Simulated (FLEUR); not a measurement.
# TaS2 (P-3m1) in FLEUR: notebook

Runs on TaS2. Level: PBEsol. Tasks: band structure, equation of state.

Program: FLEUR MaX-R8.1 (later development tree). These are calculated values, not measurements. Logs are shortened: lines on timing, memory, paths and dates and some standing lists are left out, and cuts for length are marked.

### 1 Starting point

The structure is trigonal, space group P-3m1 (No. 164). Conventional cell: a = 3.350 Å, b = 3.350 Å, c = 5.860 Å, α = 90.00°, β = 90.00°, γ = 120.00°. Ta (site symmetry -3m) has 6 S at 2.43 Å as nearest neighbours. Around S (site symmetry 3m) lie 3 Ta at 2.43 Å.

### 2 Band structure, PBEsol

The input, inp.xml:

```xml
<?xml version="1.0" encoding="UTF-8" standalone="no"?>
<fleurInput fleurInputVersion="0.39">
   <comment>
      TaS2                                                                                                
   </comment>
   <calculationSetup>
      <cutoffs Kmax="5.54" Gmax="17.2" GmaxXC="17.2" numbands="0"/>
      <scfLoop itmax="60" minDistance="0.00001" maxIterBroyd="15" imix="Anderson" alpha="0.05" precondParam="0.0" spinf="2.0" sdNocoIR="T"/>
      <coreElectrons ctail="T" frcor="F" kcrel="0" coretail_lmax="0"/>
      <xcFunctional name="PBEs" relativisticCorrections="F"/>
      <magnetism jspins="1"/>
      <soc l_soc="F" theta="0.0" phi="0.0" spav="F"/>
      <expertModes spex="0" secvar="F"/>
      <geometryOptimization l_f="F" forcealpha="1.0" forcemix="BFGS" epsdisp="0.00001" epsforce="0.00001"/>
      <ldaU l_linMix="F" mixParam="0.05" spinf="1.0"/>
   </calculationSetup>
   <cell>
      <bzIntegration valenceElectrons="39.0" mode="hist" fermiSmearingEnergy="0.00183747">
         <kPointListSelection listName="default-1"/>
         <!-- k-points included here -->
         <xi:include xmlns:xi="http://www.w3.org/2001/XInclude" href="kpts.xml"> </xi:include>
      </bzIntegration>
      <!-- symmetry operations included here -->
      <xi:include xmlns:xi="http://www.w3.org/2001/XInclude" href="sym.xml"> </xi:include>
      <bulkLattice scale="1.0">
         <bravaisMatrix>
            <row-1>    6.3305825174099999     0.0000000000000000     0.0000000000000000</row-1>
[... 32 lines left out ...]
         <lo type="SCLO" l="1" n="3" eDeriv="2"/>
         <lo type="SCLO" l="2" n="3" eDeriv="2"/>
         <lo type="SCLO" l="3" n="4" eDeriv="2"/>
      </species>
   </atomSpecies>
   <atomGroups>
      <atomGroup species="Tantalum (Ta)">
         <relPos label="                   1">.0000000000 .0000000000 .0000000000</relPos>
         <force calculate="T" relaxXYZ="TTT"/>
      </atomGroup>
      <atomGroup species="Sulfur (S)">
         <relPos label="                   2">-1.000/3.000 1.000/3.000 -1.000/4.000</relPos>
         <relPos label="                   3">1.000/3.000 -1.000/3.000 1.000/4.000</relPos>
         <force calculate="T" relaxXYZ="TTT"/>
      </atomGroup>
   </atomGroups>
   <output dos="F" band="F" slice="F">
      <checks vchk="F" cdinf="F"/>
      <bandDOS minEnergy="-.5*Htr" maxEnergy="0.5*Htr" sigma="0.015" storeEVData="T"/>
      <vacuumDOS vacdos="F" integ="F" star="F" nstars="0" locx1="0.0" locy1="0.0" locx2="0.0" locy2="0.0" nstm="0" tworkf="0.0"/>
      <unfoldingBand unfoldBand="F" supercellX="1" supercellY="1" supercellZ="1"/>
      <plotting iplot="0" polar="F">
         <plot TwoD="T" vec1="  1.0  0.0  0.0" vec2="  0.0  1.0  0.0" vec3="  0.0  0.0  1.0" zero="  0.0  0.0  0.0" file="plot"/>
      </plotting>
      <chargeDensitySlicing numkpt="0" minEigenval="0.0" maxEigenval="0.0" nnne="0" pallst="F"/>
      <specialOutput eonly="F"/>
      <moessbauerParams electricFieldGradient="T" isomerShift="T" coreHyperfine="T" valenceHyperfine="T"/>
      <magneticCircularDichroism mcd="F" energyLo="-10.0" energyUp="0.0"/>
   </output>
  <!-- We include the file relax.xml here to enable relaxations (see documentation) -->
  <xi:include xmlns:xi="http://www.w3.org/2001/XInclude" href="relax.xml"> <xi:fallback/> </xi:include>
</fleurInput>
```

The input, crystal.txt:

```
TaS2
&input cartesian=F /
3.3500000000  0.0000000000  0.0000000000
-1.6750000000  2.9011851027  0.0000000000
0.0000000000  0.0000000000  5.8600000000
1.8897261246
1.0 1.0 1.0

3
73 0.0000000000  0.0000000000  0.0000000000
16 0.6666666667  0.3333333333  0.7500000000
16 0.3333333333  0.6666666667  0.2500000000

&kpt div1=9 div2=9 div3=5 gamma=T /
```

The input, inp.xml (bands):

```
<?xml version="1.0" encoding="UTF-8" standalone="no"?>
<fleurInput fleurInputVersion="0.39">
   <comment>
      TaS2                                                                                                
   </comment>
   <calculationSetup>
      <cutoffs Kmax="5.54" Gmax="17.2" GmaxXC="17.2" numbands="0"/>
      <scfLoop itmax="60" minDistance="0.00001" maxIterBroyd="15" imix="Anderson" alpha="0.05" precondParam="0.0" spinf="2.0" sdNocoIR="T"/>
      <coreElectrons ctail="T" frcor="F" kcrel="0" coretail_lmax="0"/>
      <xcFunctional name="PBEs" relativisticCorrections="F"/>
      <magnetism jspins="1"/>
      <soc l_soc="F" theta="0.0" phi="0.0" spav="F"/>
      <expertModes spex="0" secvar="F"/>
      <geometryOptimization l_f="F" forcealpha="1.0" forcemix="BFGS" epsdisp="0.00001" epsforce="0.00001"/>
      <ldaU l_linMix="F" mixParam="0.05" spinf="1.0"/>
   </calculationSetup>
   <cell>
      <bzIntegration valenceElectrons="39.0" mode="hist" fermiSmearingEnergy="0.00183747">
         <kPointListSelection listName="path-1"/>
         <!-- k-points included here -->
         <xi:include xmlns:xi="http://www.w3.org/2001/XInclude" href="kpts.xml"> </xi:include>
      </bzIntegration>
      <!-- symmetry operations included here -->
      <xi:include xmlns:xi="http://www.w3.org/2001/XInclude" href="sym.xml"> </xi:include>
      <bulkLattice scale="1.0">
         <bravaisMatrix>
[... 31 lines left out ...]
         <energyParameters s="3" p="3" d="3" f="4"/>
         <lo type="SCLO" l="0" n="3" eDeriv="2"/>
         <lo type="SCLO" l="1" n="3" eDeriv="2"/>
         <lo type="SCLO" l="2" n="3" eDeriv="2"/>
         <lo type="SCLO" l="3" n="4" eDeriv="2"/>
      </species>
   </atomSpecies>
   <atomGroups>
      <atomGroup species="Tantalum (Ta)">
         <relPos label="                   1">.0000000000 .0000000000 .0000000000</relPos>
         <force calculate="T" relaxXYZ="TTT"/>
      </atomGroup>
      <atomGroup species="Sulfur (S)">
         <relPos label="                   2">-1.000/3.000 1.000/3.000 -1.000/4.000</relPos>
         <relPos label="                   3">1.000/3.000 -1.000/3.000 1.000/4.000</relPos>
         <force calculate="T" relaxXYZ="TTT"/>
      </atomGroup>
   </atomGroups>
   <output dos="F" band="T" slice="F">
      <checks vchk="F" cdinf="F"/>
      <bandDOS minEnergy="-.5*Htr" maxEnergy="0.5*Htr" sigma="0.015" storeEVData="T"/>
      <vacuumDOS vacdos="F" integ="F" star="F" nstars="0" locx1="0.0" locy1="0.0" locx2="0.0" locy2="0.0" nstm="0" tworkf="0.0"/>
      <unfoldingBand unfoldBand="F" supercellX="1" supercellY="1" supercellZ="1"/>
      <plotting iplot="0" polar="F">
         <plot TwoD="T" vec1="  1.0  0.0  0.0" vec2="  0.0  1.0  0.0" vec3="  0.0  0.0  1.0" zero="  0.0  0.0  0.0" file="plot"/>
      </plotting>
      <chargeDensitySlicing numkpt="0" minEigenval="0.0" maxEigenval="0.0" nnne="0" pallst="F"/>
      <specialOutput eonly="F"/>
      <moessbauerParams electricFieldGradient="T" isomerShift="T" coreHyperfine="T" valenceHyperfine="T"/>
      <magneticCircularDichroism mcd="F" energyLo="-10.0" energyUp="0.0"/>
   </output>
  <!-- We include the file relax.xml here to enable relaxations (see documentation) -->
  <xi:include xmlns:xi="http://www.w3.org/2001/XInclude" href="relax.xml"> <xi:fallback/> </xi:include>
</fleurInput>
```

Potentials or basis: all-electron, FLAPW.

The run is started by

```
inpgen -f crystal.txt -profile fastHighL
# inp.xml edited to the form shown
fleur_MPI
fleur_MPI   # second run, on inp.xml (bands)
```

Output:

```text
Welcome to FLEUR        (www.flapw.de)
      MaX-Release 8.1          (www.max-centre.eu)

 ========== k-point set info ==========
 Selected k-point list: default-1
 k-point list type: mesh
 9 x 9 x 5
 Number of k points: 50

 ------------Calculation Setup---------------------------
 Number of MPI-tasks      :            1
 Number of PE/node        :            1
 Number of OMP-threads    :            1
 Most efficient MPI parallelization for:
           1           2           5          10          25          50
 Additional eigenvalue parallelization possible
 Number of basis functions:         1219
 Approximate size of matrices (H+S) per k-point:         0.022 GB
 --------------------------------------------------------
 Iteration:     1   Distance:      11.17593499 me/bohr^3
 Iteration:     2   Distance:      10.05198068 me/bohr^3
 Iteration:     3   Distance:       4.82686147 me/bohr^3
 Iteration:     4   Distance:       2.81350705 me/bohr^3
 Iteration:     5   Distance:       1.85215633 me/bohr^3
 Iteration:     6   Distance:       1.29107831 me/bohr^3
 Iteration:     7   Distance:       1.10726073 me/bohr^3
 Iteration:     8   Distance:       0.23798086 me/bohr^3
 Iteration:     9   Distance:       0.06061061 me/bohr^3
 Iteration:    10   Distance:       0.02014129 me/bohr^3
 Iteration:    11   Distance:       0.00419232 me/bohr^3
 Iteration:    12   Distance:       0.00336433 me/bohr^3
 Iteration:    13   Distance:       0.00030679 me/bohr^3
 Iteration:    14   Distance:       0.00026499 me/bohr^3
 Iteration:    15   Distance:       0.00005004 me/bohr^3
 Iteration:    16   Distance:       0.00004259 me/bohr^3
 Iteration:    17   Distance:       0.00002321 me/bohr^3
 Iteration:    18   Distance:       0.00001180 me/bohr^3
 Iteration:    19   Distance:       0.00000259 me/bohr^3

 ********************************************************************
 Run finished successfully
 Stop message:
   all done
 ********************************************************************
```

Wall time 7.6 min (1 thread of Arm Neoverse V2, shared host); peak memory 0.13 GiB.

What came out:

```
Free energy                                           : -446776.4136 eV
Band gap along the path                               : none (metal or under the smearing width)
Valence electrons inside the program's atomic spheres : Ta 24.84; S 3.13 (radii Ta 2.48, S 1.77 bohr)
```

Levels at the corners of the path, in eV from the Fermi level:
```
point  band 16  band 17  band 18  band 19  band 20  band 21  band 22  band 23
    Γ    -4.25    -1.29    -0.74    -0.74     0.02     0.02     0.26     4.11
    M    -4.49    -4.08    -3.44    -2.23    -0.80     2.45     3.00     4.45
    K    -5.51    -3.78    -3.78    -3.16     1.15     2.15     2.15     4.17
    Γ    -4.25    -1.29    -0.74    -0.74     0.02     0.02     0.26     4.11
    A    -4.22    -3.56    -0.88    -0.88    -0.01    -0.01     1.25     4.54
    L    -4.37    -4.21    -2.20    -1.94    -1.26     2.45     2.99     4.33
    H    -5.47    -3.78    -3.51    -3.51     1.24     1.46     1.46     5.09
    A    -4.22    -3.56    -0.88    -0.88    -0.01    -0.01     1.25     4.54
    L    -4.37    -4.21    -2.20    -1.94    -1.26     2.45     2.99     4.33
    M    -4.49    -4.08    -3.44    -2.23    -0.80     2.45     3.00     4.45
    K    -5.51    -3.78    -3.78    -3.16     1.15     2.15     2.15     4.17
    H    -5.47    -3.78    -3.51    -3.51     1.24     1.46     1.46     5.09
```

Core levels (eV from the Fermi level):
```tsv
atom	levels
1 Ta	1s1/2 -67250.8, 2s1/2 -11543.7, 2p1/2 -11032.1, 2p3/2 -9762.5, 3s1/2 -2641.0, 3p1/2 -2413.7, 3p3/2 -2140.4, 4s1/2 -534.8, 3d3/2 -1756.8, 3d5/2 -1697.3, 4p1/2 -441.2, 4p3/2 -378.2, 4d3/2 -224.4, 4d5/2 -212.8
2 S	1s1/2 -2395.5, 2s1/2 -205.4, 2p1/2 -151.3, 2p3/2 -150.1
3 S	1s1/2 -2395.5, 2s1/2 -205.4, 2p1/2 -151.3, 2p3/2 -150.1
```

Caveat: spin-orbit coupling is left out, which moves the levels of the heavy elements.

[end of part 1 of 2]
